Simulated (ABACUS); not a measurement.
# CoS (P4/nmm) in ABACUS: equation of state

Aim: energy against volume of CoS in PBE, for its equilibrium volume and stiffness.

Everything below comes from runs of ABACUS 3.10.1. Logs are shortened: lines on timing, memory, paths and dates and some standing lists are left out, and cuts for length are marked.

**1. Starting point**

Symmetry: P4/nmm, No. 129, tetragonal system. The conventional cell has a = 3.623 Å, b = 3.623 Å, c = 5.013 Å, α = 90.00°, β = 90.00°, γ = 90.00°. Around Co (site symmetry -4m2) lie 4 S at 2.16 Å. S (site symmetry 4mm) is surrounded by 4 Co at 2.16 Å.

Measurements of this composition are mostly on another form, of space group No. 194.

**2. Equation of state, PBE, collinear spin, ferromagnetic start, 15.47 Å³/atom (volume scaled by 0.94)**

INPUT

```
INPUT_PARAMETERS
suffix              CoS
calculation         scf
basis_type          pw
pseudo_dir          ./
symmetry            1
dft_functional      pbe
ecutwfc             97
pseudo_rcut         10
nspin               2
nbands              30
ks_solver           dav
smearing_method     fd
smearing_sigma      0.00367493
scf_thr             1e-08
scf_nmax            100
mixing_type         broyden
mixing_beta         0.4
cal_force           1
cal_stress          1
kpar                4
```

STRU

```
ATOMIC_SPECIES
Co 58.9332 Co.upf
S 32.0600 S.upf

LATTICE_CONSTANT
1.8897261246

LATTICE_VECTORS
3.5494080616 0.0000000000 0.0000000000
0.0000000000 3.5494080616 0.0000000000
0.0000000000 0.0000000000 4.9105534314

ATOMIC_POSITIONS
Direct

Co
0.0
2
0.5000000000 0.5000000000 0.0000000000 1 1 1 mag 2
0.0000000000 0.0000000000 0.0000000000 1 1 1 mag 2

S
0.0
2
0.0000000000 0.5000000000 0.2349051000 1 1 1 mag 0
0.5000000000 0.0000000000 0.7650949000 1 1 1 mag 0
```

KPT

```
K_POINTS
0
Gamma
7 7 6 0 0 0
```

Potentials or basis: PseudoDojo NC SR 0.4.1 PBE standard, plane waves.

Command:

```sh
OMP_NUM_THREADS=1 mpirun -np 4 abacus > log
```

running log:

```text
ABACUS v3.10.1

               Atomic-orbital Based Ab-initio Computation at UStc

 ------------------------------------------------------------------------------------

 READING GENERAL INFORMATION
                           global_out_dir = OUT.CoS/
                           global_in_card = INPUT
                               pseudo_dir = ./
[... 8 lines left out ...]

 READING ATOM TYPE 1
                               atom label = Co
                      L=0, number of zeta = 1
                      L=1, number of zeta = 1
                      L=2, number of zeta = 1
             number of atom for this type = 2
               magnetization of element 1 = 2

 READING ATOM TYPE 2
                               atom label = S
                      L=0, number of zeta = 1
                      L=1, number of zeta = 1
                      L=2, number of zeta = 1
             number of atom for this type = 2
               magnetization of element 2 = 0

                        TOTAL ATOM NUMBER = 4
DIRECT COORDINATES
    atom                   x                   y                   z     mag                  vx                  vy                  vz
taud_Co1            0.5000000000        0.5000000000        0.0000000000  2.0000        0.0000000000        0.0000000000        0.0000000000
taud_Co2            0.0000000000        0.0000000000        0.0000000000  2.0000        0.0000000000        0.0000000000        0.0000000000
taud_S1            0.0000000000        0.5000000000        0.2349051000  0.0000        0.0000000000        0.0000000000        0.0000000000
taud_S2            0.5000000000        0.0000000000        0.7650949000  0.0000        0.0000000000        0.0000000000        0.0000000000

                          Volume (Bohr^3) = 417.483
                             Volume (A^3) = 61.8645

 Lattice vectors: (Cartesian coordinate: in unit of a_0)
             +3.54941                  +0                  +0
                   +0            +3.54941                  +0
                   +0                  +0            +4.91055
 Reciprocal vectors: (Cartesian coordinate: in unit of 2 pi/a_0)
            +0.281737                  -0                  +0
                   -0           +0.281737                  -0
                   +0                  -0           +0.203643
 The esolver type has been set to : ksdft_pw

                PAO radial cut off (Bohr) = 10

 Read in pseudopotential file is Co.upf
                     pseudopotential type = NC
          exchange-correlation functional = PBE
                 nonlocal core correction = 1
                        valence electrons = 17
                                     lmax = 2
                           number of zeta = 4
[... 7 lines left out ...]
                PAO radial cut off (Bohr) = 10

 Read in pseudopotential file is S.upf
                     pseudopotential type = NC
          exchange-correlation functional = PBE
                 nonlocal core correction = 1
                        valence electrons = 6
                                     lmax = 2
[... 166 lines left out ...]
     PROC   COLUMNS(POT)             PW
        1            385           7935
 --------------- sum -------------------
        1            385           7935

 SETUP NONLOCAL PSEUDOPOTENTIALS IN PLANE WAVE BASIS
 Co non-local projectors:
 projector 1 L=0
 projector 2 L=0
 projector 3 L=1
 projector 4 L=1
 projector 5 L=2
 projector 6 L=2
 S non-local projectors:
 projector 1 L=0
 projector 2 L=0
 projector 3 L=1
 projector 4 L=1
 projector 5 L=2
 projector 6 L=2
      TOTAL NUMBER OF NONLOCAL PROJECTORS = 72

 Init Non-Local PseudoPotential table :
 Init Non-Local-Pseudopotential done.

                                     npwx = 6748

 Make real space PAO into reciprocal space.
       max mesh points in Pseudopotential = 1001
     dq(describe PAO in reciprocal space) = 0.01
                                    max q = 1186

 number of pseudo atomic orbitals for Co is 4
WARNING: norm of atomic wavefunction # 4 of atomic type Co is 0.999928, renormalized

 number of pseudo atomic orbitals for S is 2
WARNING: norm of atomic wavefunction # 2 of atomic type S is 0.999996, renormalized

 -------------------------------------------
 SELF-CONSISTENT
 -------------------------------------------
                                 init_chg = atomic

 PW ALGORITHM --------------- ION=   1  ELEC=   1--------------------------------

          total magnetism (Bohr mag/cell) = 1.64016
       absolute magnetism (Bohr mag/cell) = 1.72558
                        nelec for spin up = 23.8201
                      nelec for spin down = 22.1799
[... 177 lines left out ...]
 Density error is 2.22925693355e-09
                          Error Threshold = 3.02356766637e-11
----------------------------------------------------------
     Energy           Rydberg                 eV
----------------------------------------------------------
 E_KohnSham     -656.4008626480      -8930.7919041280
 E_KS(sigma->0) -656.4000582905      -8930.7809602831
 E_Harris       -656.4005051182      -8930.7870396851
 E_band         -53.4686659589       -727.4785214995
 E_one_elec     -526.7858431857      -7167.2890930598
 E_Hartree      285.0040307470       3877.6787711258
 E_xc           -125.1765539106      -1703.1143891882
 E_Ewald        -289.4408875837      -3938.0453053158
 E_entropy(-TS) -0.0016087150        -0.0218876899
 E_descf        0.0000000000         0.0000000000
 E_exx          0.0000000000         0.0000000000
 E_Fermi        0.8227615003         11.1942444991
----------------------------------------------------------

 charge density convergence is achieved
 final etot is -8930.7919041 eV
 EFERMI = 11.194244499 eV

 STATE ENERGY(eV) AND OCCUPATIONS    NSPIN == 2
SPIN UP :
 1/10 kpoint (Cartesian) = 0.0000 0.0000 0.0000 (6745 pws)
       1       -84.5871     0.00340136
       2       -84.5519     0.00340136
       3       -48.1069     0.00340136
       4       -48.1069     0.00340136
       5       -47.9544     0.00340136
       6       -47.9544     0.00340136
[... 182 lines left out ...]
      29        18.0773    4.46176e-62
      30        18.9831    6.05017e-70

[... levels at 14 further k points ...]

------------------------------------------------------------------------------------------
 TOTAL-FORCE (eV/Angstrom)
------------------------------------------------------------------------------------------
                       Co1         0.0000000000         0.0000000000         0.0000000000
                       Co2         0.0000000000         0.0000000000         0.0000000000
                        S1         0.0000000000         0.0000000000         1.4861659658
                        S2         0.0000000000         0.0000000000        -1.4861659658
------------------------------------------------------------------------------------------

----------------------------------------------------------------
 TOTAL-STRESS (KBAR)
----------------------------------------------------------------
       130.5188149589         0.0000000000         0.0000000000
         0.0000000000       130.5188149589         0.0000000000
         0.0000000000         0.0000000000       105.4239012387
----------------------------------------------------------------
 TOTAL-PRESSURE: 122.153844 KBAR

 --------------------------------------------
 !FINAL_ETOT_IS -8930.7919041279965313 eV
 --------------------------------------------
```

stdout:

```text
ABACUS
v3.10.1

               Atomic-orbital Based Ab-initio Computation at UStc

[... 39 lines left out ...]
----------------------------------------------------------------
 TOTAL-STRESS (KBAR)
----------------------------------------------------------------
       130.5188149589         0.0000000000         0.0000000000
         0.0000000000       130.5188149589         0.0000000000
         0.0000000000         0.0000000000       105.4239012387
----------------------------------------------------------------
 TOTAL-PRESSURE: 122.153844 KBAR
```

It took 2 min on 4 MPI ranks of Intel Xeon Platinum 8259CL at 2.50GHz (Skylake/Cascade Lake), shared host; peak memory 0.92 GiB.

Results:

- Free energy: -8930.7919 eV
- Pressure: 12.2 GPa
- Largest force: 1.486 eV/Å
- Band gap on the k mesh: none (metal or under the smearing width)
- Net moment: 0.92 μB per cell
- Absolute moment: 0.96 μB per cell

Caveat: forces of over 1 eV/Å show positions far from the minimum, so gaps and moduli don't describe the material at rest.

**3. Equation of state, PBE, collinear spin, ferromagnetic start, 15.80 Å³/atom (volume scaled by 0.96)**

INPUT is that of step 2.

Changes to STRU since step 2:

```diff
@@ -8,5 +8,5 @@
 LATTICE_VECTORS
-3.5494080616 0.0000000000 0.0000000000
-0.0000000000 3.5494080616 0.0000000000
-0.0000000000 0.0000000000 4.9105534314
+3.5744047166 0.0000000000 0.0000000000
+0.0000000000 3.5744047166 0.0000000000
+0.0000000000 0.0000000000 4.9451359330
```

KPT is that of step 2.

Potentials or basis: PseudoDojo NC SR 0.4.1 PBE standard, plane waves.

Command:

```sh
OMP_NUM_THREADS=1 mpirun -np 4 abacus > log
```

Run time: 2.1 min. Hardware: 4 MPI ranks of Intel Xeon Platinum 8259CL at 2.50GHz (Skylake/Cascade Lake), shared host; peak memory 0.96 GiB.

The run converged. Its results:

* Free energy: -8930.8783 eV
* Pressure: 8.8 GPa
* Largest force: 1.101 eV/Å
* Band gap on the k mesh: none (metal or under the smearing width)
* Net moment: 0.93 μB per cell
* Absolute moment: 0.97 μB per cell

Caveat: forces of over 1 eV/Å show positions far from the minimum, so gaps and moduli don't describe the material at rest.

**4. Equation of state, PBE, collinear spin, ferromagnetic start, 16.12 Å³/atom (volume scaled by 0.98)**

INPUT is that of step 3.

Changes to STRU since step 3:

```diff
@@ -8,5 +8,5 @@
 LATTICE_VECTORS
-3.5744047166 0.0000000000 0.0000000000
-0.0000000000 3.5744047166 0.0000000000
-0.0000000000 0.0000000000 4.9451359330
+3.5990565626 0.0000000000 0.0000000000
+0.0000000000 3.5990565626 0.0000000000
+0.0000000000 0.0000000000 4.9792413965
```

KPT is that of step 3.

Command:

```sh
OMP_NUM_THREADS=1 mpirun -np 4 abacus > log
```

It took 2 min on 4 MPI ranks of Intel Xeon Platinum 8259CL at 2.50GHz (Skylake/Cascade Lake), shared host; peak memory 0.96 GiB.

Results (log left out):

* Free energy: -8930.9383 eV
* Pressure: 5.8 GPa
* Largest force: 0.745 eV/Å
* Band gap on the k mesh: none (metal or under the smearing width)
* Net moment: 0.94 μB per cell
* Absolute moment: 0.99 μB per cell

**5. Equation of state, PBE, collinear spin, ferromagnetic start, 16.45 Å³/atom**

INPUT is that of step 4.

Changes to STRU since step 4:

```diff
@@ -8,5 +8,5 @@
 LATTICE_VECTORS
-3.5990565626 0.0000000000 0.0000000000
-0.0000000000 3.5990565626 0.0000000000
-0.0000000000 0.0000000000 4.9792413965
+3.6233752500 0.0000000000 0.0000000000
+0.0000000000 3.6233752500 0.0000000000
+0.0000000000 0.0000000000 5.0128859400
```

KPT is that of step 4.

Command:

```sh
OMP_NUM_THREADS=1 mpirun -np 4 abacus > log
```

It took 2.1 min on 4 MPI ranks of Intel Xeon Platinum 8259CL at 2.50GHz (Skylake/Cascade Lake), shared host; peak memory 0.96 GiB.

Results (log left out):

```yaml
Free_energy: -8930.9747 eV
Pressure: 3.1 GPa
Largest_force: 0.417 eV/Å
Band_gap_on_the_k_mesh: none (metal or under the smearing width)
Net_moment: 0.96 μB per cell
Absolute_moment: 1.00 μB per cell
```

**6. Equation of state, PBE, collinear spin, ferromagnetic start, 16.78 Å³/atom (volume scaled by 1.02)**

INPUT is that of step 5.

Changes to STRU since step 5:

```diff
@@ -8,5 +8,5 @@
 LATTICE_VECTORS
-3.6233752500 0.0000000000 0.0000000000
-0.0000000000 3.6233752500 0.0000000000
-0.0000000000 0.0000000000 5.0128859400
+3.6473718119 0.0000000000 0.0000000000
+0.0000000000 3.6473718119 0.0000000000
+0.0000000000 0.0000000000 5.0460848276
```

KPT is that of step 5.

Potentials or basis: PseudoDojo NC SR 0.4.1 PBE standard, plane waves.

Command:

```sh
OMP_NUM_THREADS=1 mpirun -np 4 abacus > log
```

Wall time 2 min (4 MPI ranks of Intel Xeon Platinum 8259CL at 2.50GHz (Skylake/Cascade Lake), shared host); peak memory 0.96 GiB.

Results (log left out):

```yaml
Free_energy: -8930.9900 eV
Pressure: 0.7 GPa
Largest_force: 0.113 eV/Å
Band_gap_on_the_k_mesh: none (metal or under the smearing width)
Net_moment: 0.97 μB per cell
Absolute_moment: 1.02 μB per cell
```

**7. Equation of state, PBE, collinear spin, ferromagnetic start, 17.11 Å³/atom (volume scaled by 1.04)**

INPUT is that of step 6.

Changes to STRU since step 6:

```diff
@@ -8,5 +8,5 @@
 LATTICE_VECTORS
-3.6473718119 0.0000000000 0.0000000000
-0.0000000000 3.6473718119 0.0000000000
-0.0000000000 0.0000000000 5.0460848276
+3.6710567081 0.0000000000 0.0000000000
+0.0000000000 3.6710567081 0.0000000000
+0.0000000000 0.0000000000 5.0788525304
```

KPT is that of step 6.

Command:

```sh
OMP_NUM_THREADS=1 mpirun -np 4 abacus > log
```

It took 2.2 min on 4 MPI ranks of Intel Xeon Platinum 8259CL at 2.50GHz (Skylake/Cascade Lake), shared host; peak memory 1 GiB.

Results (log left out):

| Quantity | Value |
| --- | --- |
| Free energy | -8930.9865 eV |
| Pressure | -1.5 GPa |
| Largest force | 0.168 eV/Å |
| Band gap on the k mesh | none (metal or under the smearing width) |
| Net moment | 0.99 μB per cell |
| Absolute moment | 1.05 μB per cell |

(Part 1 of 2 ends here.)
